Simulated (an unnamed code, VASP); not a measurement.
Given: the input of a run of the unnamed code on SrTe.

Contents of input.yaml:

```yaml
crystal:
  lattice:
    - [4.1417105374, 0.0, 0.0]
    - [0.0, 4.1417105374, 0.0]
    - [0.0, 0.0, 4.1417105374]
  atoms:
    - { symbol: Te, position: [0.5, 0.5, 0.5] }
    - { symbol: Sr, position: [0.0, 0.0, 0.0] }
hamiltonian:
  xc: pbe
  pseudopotentials: { kind: paw }
kpoints:
  mp_grid: { grid: [7, 7, 7] }
scf:
  occupations: { method: fermi_dirac, width: 0.05 }
output:
  forces: true
  stress: true
  eigenvalues: true
```

Potentials or basis: unnamed-code PAW.

Launch:

```console
$ dft run input.yaml --threads 2 --pin off --max-ram 5120MiB --backend cpu --events-out ev --progress --plain --runs-dir out
```

Task: Set up the same calculation for VASP 6.6.1. Potentials there: VASP PAW PBE potentials, release 64 (Te, Sr_sv).

Result: As run (the cutoff follows the program's own potentials):

Contents of INCAR:

```
ALGO = Normal ; EDIFF = 1E-7
ENCUT = 520 ; GGA = PE
ISIF = 2 ; ISMEAR = -1
LASPH = T ; LCHARG = F
LREAL = F ; LWAVE = F
NBANDS = 15 ; NELM = 80
PREC = Accurate ; SIGMA = 0.05
```

KPOINTS

```
k-points
0
Gamma
  7 7 7
```

Contents of POSCAR:

```
SrTe
1.0
    4.1417105374      0.0000000000      0.0000000000
    0.0000000000      4.1417105374      0.0000000000
    0.0000000000      0.0000000000      4.1417105374
Te Sr
1 1
Direct
    0.5000000000      0.5000000000      0.5000000000
    0.0000000000      0.0000000000      0.0000000000
```

Potentials or basis: VASP PAW PBE potentials, release 64 (Te, Sr_sv).

The run is started by

```console
$ cat potpaw_PBE.64/Te/POTCAR potpaw_PBE.64/Sr_sv/POTCAR > POTCAR
$ mpirun -np 1 vasp_std > vasp.out
```

Both were run:

|  | VASP | unnamed code | unnamed code less VASP |
| --- | --- | --- | --- |
| gap on the k mesh at the Fermi level (eV) | 0.91 | 0.92 | +0.014 |
| least direct gap on the mesh (eV) | 0.91 | 0.92 | +0.014 |
| pressure (GPa) | -1.2 | -1.3 | -0.09 |

The two sets of potentials don't hold the same shells in valence.

Caveats: spin-orbit coupling is left out, which moves the levels of the heavy elements; an odd mesh through Γ misses points on the zone boundary, where band edges often lie (VASP); odd divisions of the mesh miss points on the zone boundary, where band edges often lie, so the gap on the mesh can be too wide (unnamed code).

How long it took:

|  | unnamed code | VASP |
| --- | --- | --- |
| wall time | 0.83 s | not given |
| run on | 2 threads | 1 core |
| processor | Arm Neoverse V2 | Intel Xeon Platinum 8488C (Sapphire Rapids) |
| launch command | `dft run input.yaml --threads 2 --pin off --max-ram 5120MiB --backend cpu --events-out ev --progress --plain --runs-dir out` | `mpirun -np 1 vasp_std > vasp.out` |

Each time is that of a single run on a shared host, so it is rough. A time includes anything else that the run computed. The unnamed code was a development build. These times show the scale of the cost.
